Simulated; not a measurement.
This script for a charge-density difference against the sublattices of BaRhO3, space group Pm-3m with the program, Python API holds a mistake.

Script `drho_barho3.py`:
```python
"""Density of BaRhO3 less that of its sublattices."""

import dft
import numpy as np

VECTORS = np.array([
    [4.094455, 0.0, 0.0],
    [0.0, 4.094455, 0.0],
    [0.0, 0.0, 4.094455],
])
SITES = [
    ("Ba", (0.0, 0.0, 0.0)),
    ("Rh", (0.5, 0.5, 0.5)),
    ("O", (0.5, 0.0, 0.5)),
    ("O", (0.0, 0.5, 0.5)),
    ("O", (0.5, 0.5, 0.0)),
]


def crystal_on(cell):
    crystal = dft.Crystal(lattice=dft.Lattice.of(cell))
    for symbol, position in SITES:
        crystal = crystal.atom(symbol, position)
    return crystal


def main() -> None:
    # same cell, cutoff and mesh for the crystal and its parts
    def solve(crystal):
        return (
            crystal.calculation()
            .functional(dft.Functional.PBESOL)
            .occupations("methfessel_paxton")
            .spin("collinear", total=15, lock="hard")
            .scf(max_iterations=50)
            .basis(460, grid_basis="typed")
            .kpoints(6, 6, 6)
            .density()
            .run(threads=1)
        )


    whole = solve(crystal_on(VECTORS))
    difference = whole.density().channels[0].density_e_per_ang3.copy()
    binding = whole.report["free_energy_ev"]
    for element in ["Ba", "Rh", "O"]:
        part = dft.Crystal(lattice=dft.Lattice.of(VECTORS))
        for symbol, position in SITES:
            if symbol == element:
                part = part.atom(symbol, position)
        alone = solve(part)
        difference -= alone.density().channels[0].density_e_per_ang3
        binding -= alone.report["free_energy_ev"]
        print(f"{element} sublattice: {alone.report['n_electrons']:g} electrons, {alone.report['n_iterations']} iterations")

    voxel = abs(np.linalg.det(VECTORS)) / difference.size
    print(f"energy of the crystal less its unpolarised sublattices: {binding / len(SITES):.4f} eV/atom")
    print(f"net charge of the difference {difference.sum() * voxel:.5f} e, charge rearranged {0.5 * np.abs(difference).sum() * voxel:.3f} e")
    print(f"extremes {difference.min():.4f} and {difference.max():.4f} e/A^3")
    for (symbol, position) in SITES:
        index = tuple(int(round(p * n)) % n for p, n in zip(position, difference.shape))
        print(f"  change of the pseudo-density at the grid point nearest {symbol}: {difference[index]:+.4f} e/A^3")
    profile = difference.mean(axis=(0, 1))
    print("planar mean along the third vector:", np.round(profile[:: max(len(profile) // 12, 1)], 4))


if __name__ == "__main__":
    main()
```

`python drho_barho3.py` gives:
```text
Traceback (most recent call last):
  File "drho_barho3.py", line 68, in <module>
    main()
    ~~~~^^
  File "drho_barho3.py", line 51, in main
    alone = solve(part)
  File "drho_barho3.py", line 39, in solve
    .run(threads=1)
     ~~~^^^^^^^^^^^
  ...
dft.RefusalError: inconsistent input (magnetization.initial_magnetization, magnetization.spin_locking.lock_magnetization): the lock holds the spin channels at N_up = (N_el + M)/2 = 12.5 and N_down = (N_el − M)/2 = -2.5 electrons (N_el = 10, M = 15) — |M| > N_el leaves a channel with a negative electron count; set |initial_magnetization| ≤ N_el
```
(Library frames cut from the traceback.)

Find the fault and give the corrected script.

The fault: an unphysical total moment is held. The correction:

```diff
--- before
+++ after
@@ -33,3 +33,2 @@
             .occupations("methfessel_paxton")
-            .spin("collinear", total=15, lock="hard")
             .scf(max_iterations=50)
```

After the fix:

Output of `python drho_barho3.py`:
```text
Ba sublattice: 10 electrons, 6 iterations
Rh sublattice: 17 electrons, 6 iterations
O sublattice: 18 electrons, 7 iterations
energy of the crystal less its unpolarised sublattices: -5.2617 eV/atom
net charge of the difference -0.00000 e, charge rearranged 1.288 e
extremes -0.8453 and 0.3782 e/A^3
  change of the pseudo-density at the grid point nearest Ba: -0.0100 e/A^3
  change of the pseudo-density at the grid point nearest Rh: -0.2159 e/A^3
  change of the pseudo-density at the grid point nearest O: -0.0145 e/A^3
  change of the pseudo-density at the grid point nearest O: -0.0145 e/A^3
  change of the pseudo-density at the grid point nearest O: -0.0145 e/A^3
planar mean along the third vector: [ 0.0208  0.0089  0.0011 -0.006  -0.0117 -0.0107  0.0129 -0.005  -0.005
  0.0129 -0.0107 -0.0117 -0.006   0.0011  0.0089]
```

Reading the output:
- The cell holds an odd number of electrons and is run without spin, so a magnetic state may lie lower.
- The fields are valence quantities on the plane-wave grid; their values near the nuclei depend on the potentials.
- The structure comes from a database of computed cells and needn't be a stable or known phase.
- Charge moved counts every rearrangement, bonding and polarisation too, and is no transfer between atoms; the bare sublattices are artificial references. Values near the nuclei depend on the potentials.
- The whole script took 6.6 s on 1 thread of Arm Neoverse V1, with other jobs on the host, peak memory 0.41 GiB.
